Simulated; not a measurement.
Calculated with an electronic-structure code: RhO₂, settings compared

The input file (plane waves):

```yaml
crystal:
  lattice:
    - [4.523232, 0.0, 0.0]
    - [0.0, 4.523232, 0.0]
    - [0.0, 0.0, 3.113564]
  atoms:
    - { symbol: O, position: [0.307, 0.307, 0.0] }
    - { symbol: O, position: [0.193, 0.807, 0.5] }
    - { symbol: O, position: [0.693, 0.693, 0.0] }
    - { symbol: O, position: [0.807, 0.193, 0.5] }
    - { symbol: Rh, position: [0.0, 0.0, 0.0] }
    - { symbol: Rh, position: [0.5, 0.5, 0.5] }
  symmetry: { tolerance: 0.0003 }
kpoints:
  mp_grid: { grid: [4, 4, 6], shift: [0, 0, 0] }
magnetization:
  spin_polarized: false
scf:
  occupations: { method: fermi_dirac }
hamiltonian:
  pseudopotentials: { kind: paw }
  xc: pbe
basis:
  ecutwfc: 420
output:
  forces: true
  stress: true
  eigenvalues: true
  write_density: true
  write_potential: true
  elf: true
  volumetric_format: npy
relax:
  max_steps: 40
  cell: {}
```

Run with:

```bash
dft run input.yaml --threads 1 --pin off --max-ram 2560MiB --backend cpu --events-out ev --progress --plain --runs-dir out
```

Origin of the cell: a database entry, scaled a little.

The smearing width isn't typed, so it takes its default of 0.1 eV.

Output of this run (shortened):

```
SCF iter   1: F=—  HF=-15070.503842 eV  Δρ=2.74e-3  dr2=1.19e-3  defer=1
SCF iter   2: F=—  HF=-15070.505389 eV  Δρ=1.17e-3  dr2=3.03e-4  defer=1
SCF iter   3: F=—  HF=-15070.505302 eV  Δρ=2.63e-4  dr2=3.30e-5  defer=1
SCF iter   4: F=—  HF=-15070.505241 eV  Δρ=1.04e-4  dr2=5.26e-6  defer=1
SCF iter   5: F=—  HF=-15070.505241 eV  Δρ=5.51e-5  dr2=1.77e-6  defer=1
SCF iter   6: F=-15070.505241 eV  HF=-15070.505241 eV  Δρ=1.76e-5  dr2=7.20e-8
relax step   1: F+E_penalty+E_count = -15070.505241 eV  Δ(F+E_penalty+E_count) = +0.000e0 eV  max|allowed force component| = 1.167e-2 eV/Å  Δτ_max = 0.0000 Å  P = +0.258 GPa  Ω = 63.702 Å³  ( […]
relax step   2: F+E_penalty+E_count = -15070.505168 eV  Δ(F+E_penalty+E_count) = +7.249e-5 eV  max|allowed force component| = 2.866e-3 eV/Å  Δτ_max = 0.0018 Å  P = +0.065 GPa  Ω = 63.775 Å³ […]
relax step   3: F+E_penalty+E_count = -15070.505101 eV  Δ(F+E_penalty+E_count) = +6.768e-5 eV  max|allowed force component| = 7.905e-4 eV/Å  Δτ_max = 0.0002 Å  P = +0.000 GPa  Ω = 63.790 Å³ […]
relax step   4: F+E_penalty+E_count = -15070.505519 eV  Δ(F+E_penalty+E_count) = -4.182e-4 eV  max|allowed force component| = 6.752e-4 eV/Å  Δτ_max = 0.0000 Å  P = +0.014 GPa  Ω = 63.790 Å³  stress off target by 3.78e-2 GPa […]
SCF 4 converged in 5 iterations: F = -15070.505519 eV  dr2 = 5.26e-11
basis re-selected at this cell: Δ(F+E_penalty+E_count) = -4.182e-4 eV, ΔP = +0.013 GPa vs the last step (what re-selecting the basis moved, of the pressure what is left beyond the Pulay corre […]
SCF converged after 5 iterations
Free energy (F): -15070.505519 eV
Harris-Foulkes:  -15070.505519 eV  (|F-HF|=3.27e-11)
Internal energy: -15070.378525 eV  (E = F + TS)
E sigma→0 (E₀):  -15070.442022 eV
Entropy (-TS):   -0.126994 eV (-21.166 meV/atom)
Fermi energy:    12.223573 eV
--- Per-component energies (eV) ---
  E_band       = -467.460909
  E_kinetic    = 1834.459407
  E_local      = -5544.848444  (includes V_loc(G=0)·N_el)
  E_nonlocal   = 897.456297
  E_hartree    = 1975.028965
  E_xc         = -733.132641
  E_vxc        = -926.148015  (∫ρ·V_xc dr)
  E_paw        = -7801.999167  (= ΣΔE_a)
  E_vpaw       = -678.449890  (= ΣTr[D̂ρ^β])
  E_aug_tail   = 0.011829  (compensation charges beyond the density's cutoff)
  E_ewald      = -5697.354771
  E_smearing   = -0.126994  (= −TS)
  Σ components = -15070.505519   (vs F -15070.505519, Δ=0.00e0)
--- Forces (eV/Å), atoms counted from 1 ---
  atom   1  O      0.000675     0.000675     0.000000
  atom   2  O     -0.000675     0.000675     0.000000
  atom   3  O     -0.000675    -0.000675     0.000000
  atom   4  O      0.000675    -0.000675     0.000000
  atom   5  Rh     0.000000    -0.000000     0.000000
  atom   6  Rh     0.000000     0.000000     0.000000
  max |Σ_I F_I| component: 4.34e-18 eV/Å
--- Stress (GPa, compression-positive) ---
        0.037799       0.000000       0.000000
        0.000000       0.037799       0.000000
        0.000000       0.000000      -0.034813
  P = ⅓ Tr σ = 0.0136 GPa (0.136 kbar)
--- Relaxed structure (3 steps of the walk, 3 accepted, 1 SCFs on fresh bases) ---
  F+E_penalty+E_count = -15070.505519 eV   max|allowed force component| = 6.752e-4 eV/Å   (the final SCF, on the basis selected at the relaxed cell)
  cell:  # Å, volume = 63.7898 Å³
    - [4.529094, 0.0, 0.0]
    - [0.0, 4.529094, 0.0]
    - [0.0, 0.0, 3.109774]
  atoms:
    - { symbol: O, position: [0.306756, 0.306756, 0.0] }
    - { symbol: O, position: [0.193244, 0.806756, 0.5] }
    - { symbol: O, position: [0.693244, 0.693244, 0.0] }
    - { symbol: O, position: [0.806756, 0.193244, 0.5] }
    - { symbol: Rh, position: [0.0, 0.0, 0.0] }
    - { symbol: Rh, position: [0.5, 0.5, 0.5] }
```

The same input was run again with these changes:

1. `hamiltonian.hubbard` default → { sites: [{ species: Rh, l: d, u_eff: 2.0 }], double_counting: fll }; `basis.ecutwfc` 420 → "40.4 Ry"; `hamiltonian.pseudopotentials` { kind: paw } → { kind: nc }
2. `scf.lower_state_search` default → light
3. `scf.n_extra_bands` default → 4; `scf.mixing.preconditioner` default → resta
4. `scf.occupations.width` default → 0.01; `basis.ecutrho_ratio` default → 4

```tsv
run	end	SCF iterations	volume (Å³/atom)	max force component (eV/Å)	moment (μB)	ΔE(σ→0) (meV/atom)
base	converged	19	10.63	0.001	–	0
1	converged	152	10.98	0.001	–	–
2	converged	19	10.63	0.001	–	0.00
3	converged	20	10.63	0.001	–	0.00
4	converged	16	10.62	0.006	–	0.64
```

Energies are compared only where functional, datasets, charge and starting cell are the same.

Caveats of the base run: no moments, though an odd count or open d shells may carry them; the k mesh is coarse if the cell is a metal; the relaxation held the start's symmetry, so the end may be a saddle point.

Run 1: the cutoff lies below the datasets' advice.

The base run took 7.7 s of wall time on 1 CPU thread(s) of a shared host, from the program's own first density.
